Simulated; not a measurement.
Input and command of a calculation (plane waves; scalar-relativistic PAW potentials unless the input names others):

```yaml
crystal:
  lattice:
    - [3.4915531878, 2.0158491729, 2.0599818036]
    - [-3.4915531878, 2.0158491729, 2.0599818036]
    - [0.0, -4.0316983457, 2.0599818036]
  atoms:
    - { symbol: C, position: [0.7981964759, 0.7981964759, 0.7981964759] }
    - { symbol: S, position: [0.5446776193, 0.5446776193, 0.5446776193] }
    - { symbol: O, position: [0.9873259048, 0.9873259048, 0.9873259048] }
basis:
  ecutwfc: 420
kpoints:
  mp_grid: { grid: [6, 6, 6] }
hamiltonian:
  xc: pbe
  pseudopotentials: { kind: nc }
scf:
  occupations: { method: gaussian, width: 0.02 }
  max_iter: 80
output:
  forces: true
  eigenvalues: true
  stress: true
magnetization:
  spin_polarized: true
  spin_orbit: true
```

```bash
dft run input.yaml --threads 1 --pin off --max-ram 2560MiB --backend cpu --events-out ev --progress --plain --runs-dir out
```

Problem. What will the program do with this input?

Solution. The program refuses it, because of spin-orbit coupling on scalar files and without noncollinear: true (magnetization: not typed → {"spin_polarized": true, "spin_orbit": true}; hamiltonian.pseudopotentials: not typed → {"kind": "nc"}). Without those keys it is accepted.

Abridged log:
```
Error: 2 input errors — fix all and re-run
  1. inconsistent input (magnetization.spin_orbit, magnetization.noncollinear): true requires noncollinear: true — spin–orbit coupling acts on 2-spinor wavefunctions; set both flags
  2. inconsistent input (magnetization.spin_orbit, hamiltonian.pseudopotentials.kind): true requires a fully-relativistic hamiltonian.pseudopotentials.kind (nc_fr or paw_fr), or kind: all_electron without datasets and paw, which then solves Dirac's equation on LAPW. paw_fr resolves this project's PAW files (source: dft) by j as it reads them
```